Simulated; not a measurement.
The following input was run with an electronic-structure code.

```yaml
crystal:
  lattice:
    - [7.484813, 0.219189, -0.219167]
    - [-3.547918, 6.495261, -0.001493]
    - [-0.148792, -0.077314, 5.073538]
  atoms:
    - { symbol: Ti, position: [0.3296816183, 0.6703956203, 0.9031178705] }
    - { symbol: Ti, position: [0.6492255664, 0.3242326087, 0.4446264689] }
    - { symbol: Ti, position: [0.6576195575, 0.3369632543, 0.9498696573] }
    - { symbol: Si, position: [0.402760494, 0.7188688061, 0.4078926404] }
    - { symbol: Ti, position: [0.2429471607, 0.998393786, 0.1712378373] }
    - { symbol: Si, position: [0.375345888, 0.3899560197, 0.1790735199] }
    - { symbol: Ti, position: [0.9827046686, 0.1911497711, 0.1564081217] }
    - { symbol: Ti, position: [0.7427366636, 0.9990307101, 0.6808558295] }
    - { symbol: Ti, position: [0.7478712935, 0.7396803087, 0.1936910198] }
    - { symbol: Ti, position: [0.9910755825, 0.7714840878, 0.7173124776] }
    - { symbol: Si, position: [0.6077757514, 0.0053055891, 0.1559363731] }
    - { symbol: Si, position: [0.6088993621, 0.6091401537, 0.6881135433] }
    - { symbol: Ti, position: [0.030878209, 0.562655314, 0.2661975916] }
    - { symbol: Si, position: [0.3843877733, 0.0089373344, 0.6902395023] }
    - { symbol: Ti, position: [0.246027202, 0.2647334793, 0.6662715216] }
    - { symbol: Si, position: [0.9777668237, 0.3932920825, 0.7313158219] }
basis:
  ecutwfc: 420
kpoints:
  mp_grid: { grid: [7, 4, 6] }
hamiltonian:
  xc: pbe
scf:
  occupations: { method: gaussian, width: 0.1 }
  n_extra_bands: 8
output:
  forces: true
  stress: true
  eigenvalues: true
  populations: true
  dos:
    method: { smearing: { sigma: 0.1, scheme: gaussian } }
    projected: true
    de: 0.02
  write_density: true
  write_potential: true
  elf: true
  volumetric_format: npy
```

Launched with
```bash
dft run input.yaml --threads 4 --pin off --max-ram 9216MiB --backend cpu --events-out ev --progress --plain --runs-dir out
```

Method: DFT PBE, scalar-relativistic, plane waves, PAW.

From the run's log, abridged (iterations and final results):

```
SCF iter   1: F=—  HF=-28820.110960 eV  |F-HF|=—  |Δ(HF+E_count)|=         —  Δρ=7.36e-3  dr2=3.13e-1  ethr=1.77e-3  ⟨swp⟩=6.1  Hψ=28415  notcnv=0
SCF iter   2: F=—  HF=-28820.093132 eV  |F-HF|=—  |Δ(HF+E_count)|=   1.78e-2  Δρ=2.78e-3  dr2=3.17e-2  ethr=2.17e-4  ⟨swp⟩=1.1  Hψ=8262  notcnv=0
SCF iter   3: F=—  HF=-28820.091012 eV  |F-HF|=—  |Δ(HF+E_count)|=   2.12e-3  Δρ=1.01e-3  dr2=2.91e-3  ethr=2.20e-5  ⟨swp⟩=2.0  Hψ=7730  notcnv=0
SCF iter   4: F=—  HF=-28820.090790 eV  |F-HF|=—  |Δ(HF+E_count)|=   2.22e-4  Δρ=3.92e-4  dr2=5.72e-4  ethr=2.02e-6  ⟨swp⟩=2.0  Hψ=9135  notcnv=0
SCF iter   5: F=—  HF=-28820.090713 eV  |F-HF|=—  |Δ(HF+E_count)|=   7.76e-5  Δρ=9.22e-5  dr2=2.53e-5  ethr=3.97e-7  ⟨swp⟩=2.0  Hψ=8825  notcnv=0
SCF iter   6: F=—  HF=-28820.090687 eV  |F-HF|=—  |Δ(HF+E_count)|=   2.59e-5  Δρ=3.74e-5  dr2=4.53e-6  ethr=1.76e-8  ⟨swp⟩=2.0  Hψ=9326  notcnv=0
SCF iter   7: F=—  HF=-28820.090686 eV  |F-HF|=—  |Δ(HF+E_count)|=   2.67e-7  Δρ=1.40e-5  dr2=6.78e-7  ethr=3.15e-9  ⟨swp⟩=2.0  Hψ=8799  notcnv=0
SCF iter   8: F=-28820.090686 eV  HF=-28820.090686 eV  |F-HF|=3.78e-8  |Δ(HF+E_count)|=   6.40e-8  Δρ=3.53e-6  dr2=5.45e-8  ethr=6.94e-11  ⟨swp⟩=10.6  Hψ=46174  notcnv=0
SCF 1 converged in 8 iterations: F = -28820.090686 eV  dr2 = 5.45e-8
SCF converged after 8 iterations
Free energy (F): -28820.090686 eV
Harris-Foulkes:  -28820.090686 eV  (|F-HF|=3.78e-8)
Internal energy: -28820.024096 eV  (E = F + TS)
E sigma→0 (E₀):  -28820.057391 eV
Entropy (-TS):   -0.066590 eV (-4.162 meV/atom)
Fermi energy:    12.725549 eV
--- Per-component energies (eV) ---
  E_band       = -1477.476615
  E_kinetic    = 2983.285959
  E_local      = -9286.963372  (includes V_loc(G=0)·N_el)
  E_nonlocal   = 234.035332
  E_hartree    = 3915.885388
  E_xc         = -1317.571554
  E_vxc        = -1515.892688  (∫ρ·V_xc dr)
  E_paw        = -13552.864697  (= ΣΔE_a)
  E_vpaw       = -1723.707042  (= ΣTr[D̂ρ^β])
  E_aug_tail   = 0.001277  (compensation charges beyond the density's cutoff)
  E_ewald      = -11795.832428
  E_smearing   = -0.066590  (= −TS)
--- Forces (eV/Å), atoms counted from 1 ---
  atom   1  Ti    -0.01937190     0.01621304    -0.00359574
  atom   2  Ti    -0.00059766    -0.08880422     0.01039851
  atom   3  Ti     0.03211315     0.07145128    -0.00225764
  atom   4  Si    -0.01968238     0.00718029     0.01038257
  atom   5  Ti     0.00147840     0.01130144     0.01485197
  atom   6  Si    -0.00792253     0.00020746    -0.02389555
  atom   7  Ti     0.00029983    -0.01317499     0.00516601
  atom   8  Ti    -0.02285502    -0.00755060    -0.00590019
  atom   9  Ti     0.01066248    -0.01848960    -0.00208323
  atom  10  Ti     0.00652803    -0.00160929     0.01103384
  atom  11  Si    -0.00670448    -0.00706238     0.00611720
  atom  12  Si     0.00965530    -0.00254304     0.02065445
  atom  13  Ti     0.01829171     0.01994562    -0.01255740
  atom  14  Si     0.01245188     0.00926919    -0.02733420
  atom  15  Ti    -0.00402154     0.00955998    -0.00041299
  atom  16  Si    -0.01034370    -0.00590495    -0.00061259
--- Stress (GPa, compression-positive) ---
       -0.023571       0.022663      -0.021625
        0.022663      -0.015392      -0.036211
       -0.021626      -0.036211       0.096732
  P = ⅓ Tr σ = 0.0193 GPa (0.193 kbar)
--- Band table (eV; the first three rows and the last of 86) ---
  k-point 0: bands = ["-44.1347", "-44.0907", "-44.0742", "-44.0678", "-44.0558", "-43.8504", "-43.7775", "-43.7271", "-43.5358", "-43.3543", "-20.5005", "-20.4621", "-20.4316", "-20.4301", "-20.4174", "-20.3946", "-20.3930", "-20.3813", "-20.3613", "-20.3546", "-20.3346", "-20.3160", "-20.3088", "-20.2906", "-20.2717", "-20.2394", "-20.2175", "-20.1793", "-20.1077", "-20.0977", "-20.0649", "-20.0510", "-20.0154", "-19.9392", "-19.8864", "-19.8725", "-19.7610", "-19.7279", "-19.6696", "-19.1689", "1.5335", "3.7959", "4.5705", "5.2091", "5.4069", "5.5292", "8.1568", "8.3450", "8.6868", "8.8993", "9.0275", "9.3917", "9.5649", "9.9702", "10.0416", "10.1278", "10.2614", "10.6555", "10.7668", "11 ...
  k-point 1: bands = ["-44.1340", "-44.0895", "-44.0743", "-44.0689", "-44.0561", "-43.8506", "-43.7774", "-43.7272", "-43.5240", "-43.3667", "-20.5039", "-20.4612", "-20.4506", "-20.4313", "-20.4086", "-20.3977", "-20.3847", "-20.3718", "-20.3558", "-20.3433", "-20.3311", "-20.3177", "-20.3035", "-20.2798", "-20.2562", "-20.2252", "-20.2144", "-20.1744", "-20.1046", "-20.1001", "-20.0661", "-20.0503", "-20.0155", "-19.9388", "-19.8848", "-19.8669", "-19.7559", "-19.7366", "-19.6776", "-19.2481", "1.6665", "3.8888", "4.4774", "5.0888", "5.2323", "5.8071", "7.9163", "8.2363", "8.7088", "8.8023", "9.0116", "9.2495", "9.7494", "9.9773", "10.1727", "10.2548", "10.4358", "10.5940", "10.8362", "11 ...
  k-point 2: bands = ["-44.1326", "-44.0864", "-44.0746", "-44.0720", "-44.0566", "-43.8510", "-43.7773", "-43.7274", "-43.4918", "-43.4000", "-20.5090", "-20.4738", "-20.4557", "-20.4409", "-20.4103", "-20.3975", "-20.3776", "-20.3634", "-20.3519", "-20.3345", "-20.3247", "-20.3099", "-20.2919", "-20.2688", "-20.2483", "-20.2194", "-20.1841", "-20.1132", "-20.1045", "-20.0711", "-20.0589", "-20.0244", "-20.0151", "-19.9372", "-19.8834", "-19.8494", "-19.7587", "-19.7403", "-19.6991", "-19.4587", "2.0188", "3.8636", "4.2569", "5.0212", "5.1344", "6.1956", "7.7054", "8.0194", "8.3567", "8.6453", "8.9350", "9.4244", "9.5595", "10.0146", "10.2889", "10.5394", "10.7008", "10.7662", "10.9343", "1 ...
  k-point 85: bands = ["-44.1338", "-44.0893", "-44.0744", "-44.0690", "-44.0563", "-43.8510", "-43.7771", "-43.7271", "-43.5240", "-43.3667", "-20.5088", "-20.4683", "-20.4452", "-20.4322", "-20.4101", "-20.3965", "-20.3813", "-20.3675", "-20.3583", "-20.3459", "-20.3347", "-20.3134", "-20.3064", "-20.2815", "-20.2587", "-20.2209", "-20.2021", "-20.1645", "-20.1074", "-20.1015", "-20.0702", "-20.0461", "-20.0189", "-19.9393", "-19.8880", "-19.8693", "-19.7573", "-19.7365", "-19.6775", "-19.2481", "1.8199", "3.5089", "4.4749", "4.9144", "5.3376", "6.2463", "7.6346", "8.0029", "8.6451", "8.9607", "9.2663", "9.5128", "9.6371", "9.8882", "10.0907", "10.2412", "10.5237", "10.7286", "10.7856", "1 ...
--- Löwdin populations: 16 sites ---
  site symbol q [e]
     0     Ti     11.6379
     1     Ti     11.6457
     2     Ti     11.6364
     3     Si      4.1358
     4     Ti     11.5678
     5     Si      4.4601
     6     Ti     11.6415
     7     Ti     11.5547
     8     Ti     11.5722
     9     Ti     11.5678
    10     Si      4.4357
    11     Si      4.4524
    12     Ti     11.6700
    13     Si      4.4691
    14     Ti     11.5073
    15     Si      4.6132
  spilling = 0.009947 (of n_electrons = 144.000000)
```

Self-consistency was reached.

Time: 62 s on 4 threads of Intel(R) Xeon(R) Platinum 8259CL CPU @ 2.50GHz (Skylake/Cascade Lake), on a shared host, peak memory 1.6 GiB.